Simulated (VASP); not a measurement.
Hf3N4, 7 atoms in the cell. It takes space group R-3m (No. 166, trigonal). The conventional cell has a = 3.385 Å, b = 3.385 Å, c = 24.949 Å, α = 90.00°, β = 90.00°, γ = 120.00°. Around Hf (site symmetry 3m) lie 4 N at 2.03 to 2.24 Å. Hf (site symmetry -3m) is surrounded by 6 N at 2.25 Å. N (site symmetry 3m) has 6 Hf at 2.25 to 2.56 Å as nearest neighbours. N (site symmetry 3m) is surrounded by 4 Hf at 2.03 to 2.24 Å. The cell comes from a database or a generator and needn't be the stable form of this composition.

```yaml
Program: VASP 6.6.1
Task: single point
Functional: PBEsol
Potentials_or_basis: VASP PAW PBE potentials, release 64 (Hf_pv, N)
Cutoff: 520 eV
k_mesh: 9 × 9 × 9
Occupations: gaussian, width 0.02 eV
Spin: no spin polarisation
Dipole_correction: no
Further_INCAR_settings: ALGO = Fast; EDIFF = 1e-06; NBANDS = 34
```

Potentials or basis: VASP PAW PBE potentials, release 64 (Hf_pv, N).

The run is started by

```sh
$ cat potpaw_PBE.64/Hf_pv/POTCAR potpaw_PBE.64/N/POTCAR > POTCAR
$ mpirun -np 1 vasp_std > vasp.out
```

Hardware: 1 thread of Intel(R) Xeon(R) Platinum 8375C CPU @ 2.90GHz (Ice Lake), on a shared host.

Question: Estimate the wall time of this run.

Answer: Run time: 17 min on 1 thread of Intel(R) Xeon(R) Platinum 8375C CPU @ 2.90GHz (Ice Lake), with other jobs on the host, peak memory 0.69 GiB. Counts: scf iterations 17, k points 85.
